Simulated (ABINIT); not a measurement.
Write the native input for ABINIT 10.8.3 (patched build) that does the following.

```
Task                : band structure
Functional          : PBEsol
Potentials or basis : JTH PAW PBE v2.0
Cutoff              : 626 eV
k mesh              : 8 × 8 × 8
Occupations         : fermi-dirac, width 0.05 eV
Spin                : no spin polarisation
Fine-grid cutoff    : 1224.51 eV
```

BaO:

```xyz
2
Lattice="0.0000 2.7500 2.7500 2.7500 0.0000 2.7500 2.7500 2.7500 0.0000" Properties=species:S:1:pos:R:3 pbc="T T T"
Ba    0.0000    0.0000    0.0000
O     2.7500    2.7500    2.7500
```

One way to write it, as run:

run.abi

```
ndtset 2

pp_dirpath "./"
pseudos "Ba.GGA_PBE-JTH.xml, O.GGA_PBE-JTH.xml"

acell 3*1.0 Angstrom
rprim
     0.0000000000     2.7500000000     2.7500000000
     2.7500000000     0.0000000000     2.7500000000
     2.7500000000     2.7500000000     0.0000000000
ntypat 2
znucl 56 8
natom 2
typat 1 2
xred
     0.0000000000     0.0000000000     0.0000000000
     0.5000000000     0.5000000000     0.5000000000

ecut 23.0
pawecutdg 45.0
pawxcdev 0

ixc -116133

occopt 3
tsmear 0.05 eV

nstep 100

iomode 3
prtwf 0
prteig 0
prtebands 0
prtden1 1

kptopt1 1
ngkpt1 8 8 8
nshiftk1 1
shiftk1 0.0 0.0 0.0
nband1 12
tolvrs1 1.0e-9

iscf2 -2
getden2 1
nband2 18
nbdbuf2 4
tolwfr2 1.0e-11
kptopt2 -9
ndivsm2 6
prteig2 1
kptbounds2
     0.0000000000     0.0000000000     0.0000000000
     0.5000000000     0.0000000000     0.5000000000
     0.5000000000     0.2500000000     0.7500000000
     0.3750000000     0.3750000000     0.7500000000
     0.0000000000     0.0000000000     0.0000000000
     0.5000000000     0.5000000000     0.5000000000
     0.6250000000     0.2500000000     0.6250000000
     0.5000000000     0.2500000000     0.7500000000
     0.5000000000     0.5000000000     0.5000000000
     0.3750000000     0.3750000000     0.7500000000
```

Potentials or basis: JTH PAW PBE v2.0.

Launch:

```sh
$ abinit run.abi > log 2>&1
```

It gave:

| Item | Value |
| --- | --- |
| Pressure | 1.0 GPa |
| Band gap on the k mesh | 1.81 eV, direct |
| Band gap along the path | 1.81 eV, direct |
| Valence electrons inside the program's atomic spheres | Ba 6.53; O 4.49 |

Caveat: this set's barium file shifts pressures by 1.5 GPa and gaps by 0.1 eV against other sets; the PAW data sets were made with another functional, which shifts forces and pressure a little; spin-orbit coupling is left out, which moves the levels of the heavy elements.

It took 54 s on 1 thread of Arm Neoverse V1, with other jobs on the host, peak memory 0.14 GiB.
